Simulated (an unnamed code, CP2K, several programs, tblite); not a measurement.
Energy against volume for a 5-atom cell of Ba₂ZnN₂ started from a crystallographic database, at fixed shape and fractional coordinates, computed by several methods (PBE and r2SCAN, where shown, with plane waves in the unnamed code); the cell shown is that of r2SCAN. With free coordinates or axes held, a curve is too stiff, and on another method's shape its minimum isn't the method's own volume. It is tetragonal, I4/mmm (No. 139); conventional cell a = 4.174 Å, c = 12.906 Å, 22.49 Å³ an atom. Ba is surrounded by 5 N at 2.63–2.96 Å; Zn is surrounded by 2 N at 1.82 Å; N is surrounded by 1 Zn at 1.82 Å and 5 Ba at 2.63–2.96 Å. The values are computed, spin-unpolarised, and not measurements. Energies count from each curve's lowest point; fits are third-order Birch-Murnaghan.

```cif
data_structure
_symmetry_space_group_name_H-M 'P 1'
_symmetry_Int_Tables_number 1
_cell_length_a 7.0963
_cell_length_b 7.0963
_cell_length_c 7.0963
_cell_angle_alpha 145.789
_cell_angle_beta 145.789
_cell_angle_gamma 49.160
_cell_volume 112.45
loop_
_atom_site_label
_atom_site_type_symbol
_atom_site_fract_x
_atom_site_fract_y
_atom_site_fract_z
_atom_site_occupancy
Ba1 Ba 0.34440 0.34440 0.00000 1
Ba2 Ba 0.65560 0.65560 0.00000 1
Zn1 Zn 0.00000 0.00000 0.00000 1
N1 N 0.14088 0.14088 0.00000 1
N2 N 0.85912 0.85912 0.00000 1
```

GFN2-xTB (tblite), on the shape of the cell shown, as a cluster of 40 atoms at the zone centre:
```tsv
V (Å³/atom)	E (meV/atom)
19.792	0.00
21.141	64.64
22.491	140.38
23.840	222.14
25.190	306.21
```
This method gives a far smaller gap than DFT in a full basis, or none.
The lowest point is an end point, so the minimum isn't bracketed.

PBE, on the shape of its own relaxed cell:

| V (Å³/atom) | E (meV/atom) |
| --- | --- |
| 21.480 | 18.00 |
| 22.165 | 4.25 |
| 22.851 | 0.00 |
| 23.536 | 3.81 |
| 24.222 | 14.49 |

V₀ = 22.85 Å³ an atom and B₀ = 63 GPa.

Question: PBE/DZVP (CP2K), on the shape of the cell shown, gives
```csv
V (Å³/atom),E (meV/atom)
19.792,150.11
21.141,53.51
22.491,8.04
23.840,0.00
25.190,19.27
```
What equilibrium volume and bulk modulus follow?

Answer: V₀ = 23.51 Å³ an atom and B₀ = 61 GPa.

PBE/SZV (CP2K), on the shape of the cell shown:

| V (Å³/atom) | E (meV/atom) |
| --- | --- |
| 19.792 | 619.28 |
| 21.141 | 372.26 |
| 22.491 | 198.60 |
| 23.840 | 78.85 |
| 25.190 | 0.00 |

This method gives a far smaller gap than DFT in a full basis, or none.
The lowest point is an end point, so the minimum isn't bracketed.

Question: r2SCAN, on the shape of its own relaxed cell, gives
```csv
V (Å³/atom),E (meV/atom)
21.141,19.34
21.816,4.57
22.491,0.00
23.166,4.11
23.840,15.63
```
What equilibrium volume and bulk modulus follow?

Answer: V₀ = 22.49 Å³ an atom and B₀ = 69 GPa.

Spin-orbit coupling is left out.

Wall-clock times, where recorded: PBE single point in the unnamed code (5 runs, 5 atoms), 5 to 6.1 s each on 2 threads; r2SCAN single point in the unnamed code (5 runs, 5 atoms), 12 to 14 s each on 2 threads. They ran on Arm Neoverse V2. The hosts were shared with other jobs. The unnamed code was a development build.
